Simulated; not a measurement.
A plane-wave DFT run (scalar-relativistic PAW potentials unless the input names others): input and command.

```yaml
crystal:
  lattice:
    - [4.2703537685, 0.0, 0.0]
    - [0.0, 4.2703537685, 0.0]
    - [0.0, 0.0, 4.2703537685]
  atoms:
    - { symbol: Rb, position: [0.0, 0.0, 0.0] }
    - { symbol: V, position: [0.5, 0.5, 0.5], spin: 2.49 }
    - { symbol: F, position: [0.5, 0.5, 0.0] }
    - { symbol: F, position: [0.0, 0.5, 0.5] }
    - { symbol: F, position: [0.5, 0.0, 0.5] }
basis:
  ecutwfc: 420
kpoints:
  mp_grid: { grid: [6, 6, 6] }
hamiltonian:
  xc: pbe
  hubbard: { sites: [{ species: V, l: d, u_eff: 3.25 }] }
scf:
  occupations: { method: fermi_dirac, width: 0.3 }
  n_extra_bands: 0
  max_iter: 50
output:
  forces: true
  eigenvalues: true
  stress: true
magnetization:
  spin_polarized: true
```

```bash
dft run input.yaml --threads 1 --pin off --max-ram 2560MiB --backend cpu --events-out ev --progress --plain --runs-dir out
```

Task: What is wrong with this input?

Result: The program refuses it, because of too few bands (scf.n_extra_bands: not typed → 0). Also changed, but not at fault: scf.occupations: {"method": "gaussian", "width": 0.02} → {"method": "fermi_dirac", "width": 0.3}. With the sound run's settings it is accepted.

Abridged log:
```
Error: inconsistent input (scf.n_extra_bands): n_bands = 22 cannot host the net starting moment |Σ_I m_I| = 2.4900 μB: with N_el = 43 the majority spin channel must hold (N_el + |M|)/2 = 22.7450 electrons at no more than one per band — at least 23 bands (22 bands cap the reachable moment at 2·n_bands − N_el = 1.0000 μB); raise scf.n_extra_bands until at least 23 bands are solved (omitted, it auto-derives to 30)
```